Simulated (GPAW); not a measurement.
# SiC (Moissanite) (P6_3mc) in GPAW: notebook, part 2 of 3

GPAW 26.7.0. Earlier steps stand in the parts before.

**3. Relaxation of cell and atoms, PW91+D4, target pressure 10 GPa, at which the enthalpy is minimised**

Contents of run.py:

```python
from ase.calculators.mixing import SumCalculator
from ase.filters import FrechetCellFilter
from ase.io import read, write
from ase.optimize import LBFGS
from ase.units import GPa
from dftd4.ase import DFTD4
from gpaw import GPAW, PW, setup_paths

setup_paths.insert(0, '.')

atoms = read('SiC.cif')

calc = GPAW(mode=PW(800),
            xc='GGA_X_PW91+GGA_C_PW91',
            kpts={'size': (7, 7, 4), 'gamma': True},
            occupations={'name': 'fermi-dirac', 'width': 0.05},
            nbands=18,
            convergence={'density': 1e-05, 'energy': 1e-05},
            maxiter=150,
            txt='gpaw.txt')
atoms.calc = SumCalculator([calc, DFTD4(method='pw91')])
opt = LBFGS(FrechetCellFilter(atoms, scalar_pressure=10 * GPa), trajectory='relax.traj', logfile='-')
done = opt.run(fmax=0.02, steps=40)
calc.write('gs.gpw')
write('result.traj', atoms)
print('Converged:', done)
print('Cell:', atoms.cell.cellpar().round(4))
print('Volume:', round(atoms.get_volume(), 4))
print(atoms.get_scaled_positions().round(5))
```

Contents of SiC.cif:

```cif
data_SiC
_cell_length_a 3.07600000
_cell_length_b 3.07600000
_cell_length_c 5.04800000
_cell_angle_alpha 90.00000000
_cell_angle_beta 90.00000000
_cell_angle_gamma 120.00000000
_space_group_name_H-M_alt 'P1'
_space_group_name_Hall 'P 1'
_space_group_IT_number 1
loop_
_space_group_symop_operation_xyz
'x,y,z'
loop_
_atom_site_label
_atom_site_type_symbol
_atom_site_symmetry_multiplicity
_atom_site_Wyckoff_symbol
_atom_site_fract_x
_atom_site_fract_y
_atom_site_fract_z
_atom_site_occupancy
Si1 Si 1 a 0.6666666667 0.3333333333 0.5000000000 1
Si2 Si 1 a 0.3333333333 0.6666666667 0.0000000000 1
C1 C 1 a 0.6666666667 0.3333333333 0.8850000000 1
C2 C 1 a 0.3333333333 0.6666666667 0.3850000000 1
```

Potentials or basis: PAW data sets generated in the run's folder for this functional, pw.

Started as:

```
> gpaw-setup -f GGA_X_PW91+GGA_C_PW91 C Si
> OMP_NUM_THREADS=1 python run.py
```

Run time: 2.4 min. Hardware: 1 thread of Arm Neoverse N1, shared host; peak memory 0.23 GiB.

It converged, with:

* Free energy: -31.0708 eV
* Relaxed volume: 9.96 Å³/atom
* Relaxed cell: a = 3.038 Å, b = 3.038 Å, c = 4.983 Å, α = 90.00°, β = 90.00°, γ = 120.00°
* Space group after relaxing (to 0.05 Å): P6_3mc (No. 186)
* Energy change on relaxing (the enthalpy is what falls): +4.1 meV/atom
* Ionic steps: 5
* Pressure after relaxing: 9.9 GPa
* Largest force after relaxing: 0.013 eV/Å
* Band gap on the k mesh: 2.56 eV, indirect (least direct gap 4.13 eV)
* Dispersion energy per atom: -0.280 eV

Forces in eV/Å, atoms in the order of the input:
```
Si   0.000  0.000  0.013
Si   0.000  0.000  0.013
C    0.000  0.000 -0.013
C    0.000  0.000 -0.013
```

Stress tensor (GPa, compression positive):
```
9.88 0.00 0.00
0.00 9.88 0.00
0.00 0.00 9.96
```

Step by step:
| step | energy change (eV) | largest force (eV/Å) | pressure (GPa) | volume (Å³) |
| --- | --- | --- | --- | --- |
| 1 | 0.0000 | 0.7528 | 1.07 | 41.36 |
| 2 | -0.0230 | 0.4223 | 2.26 | 41.11 |
| 3 | -0.0117 | 0.2743 | 5.99 | 40.45 |
| 4 | -0.0094 | 0.1631 | 6.70 | 40.33 |
| 5 | 0.0163 | 0.0135 | 9.91 | 39.83 |

Final structure:
```cif
data_structure
_symmetry_space_group_name_H-M 'P 1'
_symmetry_Int_Tables_number 1
_cell_length_a 3.0380
_cell_length_b 3.0380
_cell_length_c 4.9825
_cell_angle_alpha 90.000
_cell_angle_beta 90.000
_cell_angle_gamma 120.000
_cell_volume 39.83
loop_
_atom_site_label
_atom_site_type_symbol
_atom_site_fract_x
_atom_site_fract_y
_atom_site_fract_z
_atom_site_occupancy
Si1 Si 0.66667 0.33333 0.50453 1
Si2 Si 0.33333 0.66667 0.00453 1
C1 C 0.66667 0.33333 0.88048 1
C2 C 0.33333 0.66667 0.38048 1
```

Levels at points of the mesh, in eV from the valence-band top:
```csv
k point,band 5,band 6,band 7,band 8,band 9,band 10,band 11,band 12
"(0.00, 0.00, 0.00)",-1.34,-0.11,0.00,0.00,5.13,6.66,6.89,6.89
"(0.00, 0.00, 0.50)",-0.72,-0.72,-0.72,-0.72,6.23,6.23,7.56,7.56
```

Caveat: the real-space grid changes only in steps as the cell moves; an odd mesh through Γ misses points on the zone boundary, where band edges often lie. PW91 gaps usually lie below the measured ones, often by a third to a half.

**4. Single point, PBE**

Contents of run.py:

```python
from ase.dft.bandgap import bandgap
from ase.io import read, write
from ase.units import GPa
from gpaw import GPAW, PW

atoms = read('SiC.cif')

calc = GPAW(mode=PW(800),
            xc='PBE',
            kpts={'size': (7, 7, 4), 'gamma': True},
            occupations={'name': 'fermi-dirac', 'width': 0.05},
            nbands=18,
            convergence={'density': 1e-05, 'energy': 1e-05},
            maxiter=100,
            txt='gpaw.txt')
atoms.calc = calc
energy = atoms.get_potential_energy()
forces = atoms.get_forces()
stress = atoms.get_stress()
calc.write('gs.gpw')
write('result.traj', atoms)
print(f'Energy: {energy:.6f} eV')
print('Forces (eV/A):')
print(forces.round(4))
print('Stress (GPa):', (stress / GPa).round(3))
print('Fermi level:', round(calc.get_fermi_level(), 4), 'eV')
print(f'Gap: {bandgap(calc)[0]:.4f} eV, direct: {bandgap(calc, direct=True)[0]:.4f} eV')
```

Contents of SiC.cif:

```cif
data_SiC
_cell_length_a 3.07600000
_cell_length_b 3.07600000
_cell_length_c 5.04800000
_cell_angle_alpha 90.00000000
_cell_angle_beta 90.00000000
_cell_angle_gamma 120.00000000
_space_group_name_H-M_alt 'P6_3mc'
_space_group_name_Hall 'P 6c -2c'
_space_group_IT_number 186
loop_
_space_group_symop_operation_xyz
'x,y,z'
'x-y,x,z+1/2'
'-y,x-y,z'
'-x,-y,z+1/2'
'-x+y,-x,z'
'y,-x+y,z+1/2'
'y,x,z+1/2'
'x,x-y,z'
'x-y,-y,z+1/2'
'-y,-x,z'
'-x,-x+y,z+1/2'
'-x+y,y,z'
loop_
_atom_site_label
_atom_site_type_symbol
_atom_site_symmetry_multiplicity
_atom_site_Wyckoff_symbol
_atom_site_fract_x
_atom_site_fract_y
_atom_site_fract_z
_atom_site_occupancy
Si1 Si 2 b 0.6666666667 0.3333333333 0.5000000000 1
C1 C 2 b 0.6666666667 0.3333333333 0.8850000000 1
```

Potentials or basis: GPAW PAW data sets (gpaw-data 1.2.1), pw.

Started as:

```
> OMP_NUM_THREADS=1 python run.py
```

gpaw.txt:

```text
__  _  _
 | _ |_)|_||  |
 |__||  | ||/\| - 26.7.0

Input parameters:
  mode=PW(ecut=800.0),
  convergence={'density': 1e-05, 'energy': 1e-05},
  kpts=MonkhorstPack(size=(7, 7, 4), gamma=True),
  maxiter=100,
  nbands=18,
  occupations=Occupations(name='fermi-dirac', width=0.05),
  xc=XC(name='PBE')

Diagonalizing LCAO Hamiltonian
Converting LCAO to pw mode

           C

           Si
        C

        Si

Atoms  # Å, Bohr magnetons
|   | symbol |        x |        y |        z |    initial magnetic moments |
|---|--------|----------|----------|----------|-----------------------------|
| 0 |     Si | 1.538000 | 0.887965 | 2.524000 | ( 0.0000,  0.0000,  0.0000) |
| 1 |     Si | 0.000000 | 1.775929 | 0.000000 | ( 0.0000,  0.0000,  0.0000) |
| 2 |      C | 1.538000 | 0.887965 | 4.467480 | ( 0.0000,  0.0000,  0.0000) |
| 3 |      C | 0.000000 | 1.775929 | 1.943480 | ( 0.0000,  0.0000,  0.0000) |

Unit cell  # Å
| periodic |         x |        y |        z |  lengths |     angles |
|----------|-----------|----------|----------|----------|------------|
|      yes |  3.076000 | 0.000000 | 0.000000 | 3.076000 |  90.000000 |
|      yes | -1.538000 | 2.663894 | 0.000000 | 3.076000 |  90.000000 |
|      yes |  0.000000 | 0.000000 | 5.048000 | 5.048000 | 120.000000 |

Number of symmetries: 6
Symmetry operations  # r_c * U_cc + t_c -> r_c
|   | kind |            matrix            |
|---|------|------------------------------|
| 0 |  σ   |  1, 1, 0,  0,-1, 0,  0, 0, 1 |
| 1 |  E   |  1, 0, 0,  0, 1, 0,  0, 0, 1 |
| 2 |  C3  |  0, 1, 0, -1,-1, 0,  0, 0, 1 |
| 3 |  σ   |  0,-1, 0, -1, 0, 0,  0, 0, 1 |
[... 135 lines left out ...]
|---------|-|-------------|-------|-------|
|iter:   1| |  -33.177098 | -0.13 |       |
|iter:   2| |  -32.422275 | -2.16 | -0.56 |
|iter:   3| |  -29.889807 | -0.71 | -0.61 |
|iter:   4| |  -29.900278 | -2.76 | -1.31 |
|iter:   5| |  -29.906705 | -3.38 | -1.69 |
|iter:   6| |  -29.906837 | -5.23 | -2.67 |
|iter:   7| |  -29.906846c| -6.52 | -3.29 |
|iter:   8| |  -29.906846c| -8.00c| -4.13 |
|iter:   9| |  -29.906846c| -7.72c| -4.58 |
|iter:  10| |  -29.906846c| -8.58c| -5.25c|

Converged in 10 steps
Energy contributions relative to reference atoms: (reference = -17827.944731)

Energy contributions:
  Kinetic:          32.621224
  Coulomb:         -27.340880
  Zero:             -0.028885
  External:          0.000000
  Xc:              -35.158304
  Entropy:          -0.000000
  Spinorbit:         0.000000
  ----------------------------
  Free energy:     -29.906846
  Extrapolated:    -29.906846

dipole moment: (-0.000000, -0.000003, -8.942348)  # |e|*Ang

Fermi level: 10.076
Eigenvalues  # (at kpt = [0.000, 0.000, 0.000])
| band index |      eig [eV] | occ [0-2] |
|------------|---------------|-----------|
|          0 |        -7.183 |     2.000 |
|          1 |        -3.678 |     2.000 |
|          2 |        -0.151 |     2.000 |
|          3 |         6.993 |     2.000 |
|          4 |         6.993 |     2.000 |
|          5 |         8.278 |     2.000 |
[... 8 lines left out ...]
|         14 |        17.245 |     0.000 |
|         15 |        19.919 |     0.000 |
|        ... |               |           |
|         17 |        19.926 |     0.000 |

Gap: 2.626 eV
Transition (v -> c):
  (s=0, k=0, n=7, [0.00, 0.00, 0.00]) -> (s=0, k=22, n=8, [0.43, 0.29, 0.00])
Direct/indirect transitions are different
Direct gap: 4.129 eV
Transition at: (s=0, k=19, n=7, [0.43, 0.00, 0.00])

Forces  # eV/Ang
|        x |       y |        z |
|----------|---------|----------|
| -0.00000 | 0.00000 |  0.76626 |  # Si   0
| -0.00000 | 0.00000 |  0.76625 |  # Si   1
|  0.00000 | 0.00000 | -0.76622 |  # C    2
|  0.00000 | 0.00000 | -0.76615 |  # C    3

Stress tensor  # eV/Ang^3
|         x |         y |         z |
|-----------|-----------|-----------|
| -0.041763 |  0.000000 |  0.000000 |
|  0.000000 | -0.041763 |  0.000000 |
|  0.000000 |  0.000000 | -0.009558 |

# Writing to gs.gpw (mode='')
```

Wall time 36 s (1 thread of Arm Neoverse N1, shared host); peak memory 0.17 GiB.

What came out:

```yaml
Free_energy: -29.9068 eV
Pressure: 5.0 GPa
Largest_force: 0.766 eV/Å
Band_gap_on_the_k_mesh: 2.63 eV, indirect (least direct gap 4.13 eV)
```

Forces in eV/Å, atoms in the order of the input:
```
Si   0.000  0.000  0.766
Si   0.000  0.000  0.766
C    0.000  0.000 -0.766
C    0.000  0.000 -0.766
```

Stress tensor (GPa, compression positive):
```
6.69 0.00 0.00
0.00 6.69 0.00
0.00 0.00 1.53
```

Caveat: an odd mesh through Γ misses points on the zone boundary, where band edges often lie.

**5. Relaxation of cell and atoms, RPBE**

Contents of run.py:

```python
from ase import Atoms
from ase.filters import FrechetCellFilter
from ase.io import write
from ase.optimize import LBFGS
from gpaw import GPAW, PW

atoms = Atoms(['Si', 'Si', 'C', 'C'],
              cell=[[3.076, 0.0, 0.0],
                    [-1.538, 2.663894142, 0.0],
                    [0.0, 0.0, 5.048]],
              scaled_positions=[[0.6666666667, 0.3333333333, 0.5],
                                [0.3333333333, 0.6666666667, 0.0],
                                [0.6666666667, 0.3333333333, 0.885],
                                [0.3333333333, 0.6666666667, 0.385]],
              pbc=True)

calc = GPAW(mode=PW(800),
            xc='RPBE',
            kpts={'size': (7, 7, 4), 'gamma': True},
            occupations={'name': 'fermi-dirac', 'width': 0.05},
            nbands=18,
            convergence={'density': 1e-06, 'energy': 1e-06, 'eigenstates': 1e-10},
            maxiter=150,
            txt='gpaw.txt')
atoms.calc = calc
opt = LBFGS(FrechetCellFilter(atoms), trajectory='relax.traj', logfile='-')
done = opt.run(fmax=0.01, steps=60)
calc.write('gs.gpw')
write('result.traj', atoms)
print('Converged:', done)
print('Cell:', atoms.cell.cellpar().round(4))
print('Volume:', round(atoms.get_volume(), 4))
print(atoms.get_scaled_positions().round(5))
```

Potentials or basis: the program's PAW data sets (release 1.2.1) made for this functional, pw.

Started as:

```
> OMP_NUM_THREADS=1 python run.py
```

Run time: 3.9 min. Hardware: 1 thread of Arm Neoverse N1, shared host; peak memory 0.26 GiB.

It converged, with:

| Quantity | Value |
| --- | --- |
| Free energy | -28.3783 eV |
| Relaxed volume | 10.72 Å³/atom |
| Relaxed cell | a = 3.114 Å, b = 3.114 Å, c = 5.107 Å, α = 90.00°, β = 90.00°, γ = 120.00° |
| Space group after relaxing (to 0.05 Å) | P6_3mc (No. 186) |
| Energy gained by relaxing | 19.1 meV/atom |
| Ionic steps | 7 |
| Pressure after relaxing | 0.0 GPa |
| Largest force after relaxing | 0.004 eV/Å |
| Band gap on the k mesh | 2.67 eV, indirect (least direct gap 3.99 eV) |

Forces on the atoms (eV/Å):
```
Si   0.000  0.000  0.004
Si   0.000  0.000  0.004
C    0.000  0.000 -0.004
C    0.000  0.000 -0.004
```

Stress tensor (GPa, compression positive):
```
-0.11  0.00  0.00
 0.00 -0.11  0.00
 0.00  0.00  0.12
```

Step by step:
| step | energy change (eV) | largest force (eV/Å) | pressure (GPa) | volume (Å³) |
| --- | --- | --- | --- | --- |
| 1 | 0.0000 | 0.7759 | 8.26 | 41.36 |
| 2 | -0.0387 | 0.4104 | 6.72 | 41.60 |
| 3 | -0.0644 | 0.1626 | 3.86 | 42.11 |
| 4 | -0.0687 | 0.1401 | 2.97 | 42.28 |
| 5 | -0.0763 | 0.0058 | 0.05 | 42.87 |
| 6 | -0.0763 | 0.0015 | -0.01 | 42.88 |
| 7 | -0.0763 | 0.0040 | -0.03 | 42.89 |

Final structure:
```cif
data_structure
_symmetry_space_group_name_H-M 'P 1'
_symmetry_Int_Tables_number 1
_cell_length_a 3.1140
_cell_length_b 3.1140
_cell_length_c 5.1072
_cell_angle_alpha 90.000
_cell_angle_beta 90.000
_cell_angle_gamma 120.000
_cell_volume 42.89
loop_
_atom_site_label
_atom_site_type_symbol
_atom_site_fract_x
_atom_site_fract_y
_atom_site_fract_z
_atom_site_occupancy
Si1 Si 0.66667 0.33333 0.50452 1
Si2 Si 0.33333 0.66667 0.00452 1
C1 C 0.66667 0.33333 0.88048 1
C2 C 0.33333 0.66667 0.38048 1
```

Levels at points of the mesh, in eV from the valence-band top:
```csv
k point,band 5,band 6,band 7,band 8,band 9,band 10,band 11,band 12
"(0.00, 0.00, 0.00)",-1.31,-0.10,0.00,0.00,4.52,5.86,6.47,6.47
"(0.00, 0.00, 0.50)",-0.71,-0.71,-0.71,-0.71,5.62,5.62,7.17,7.17
```

Caveat: the real-space grid changes only in steps as the cell moves; an odd mesh through Γ misses points on the zone boundary, where band edges often lie. RPBE and its kin give volumes clearly too large for solids.

(Continued in part 3 of 3.)
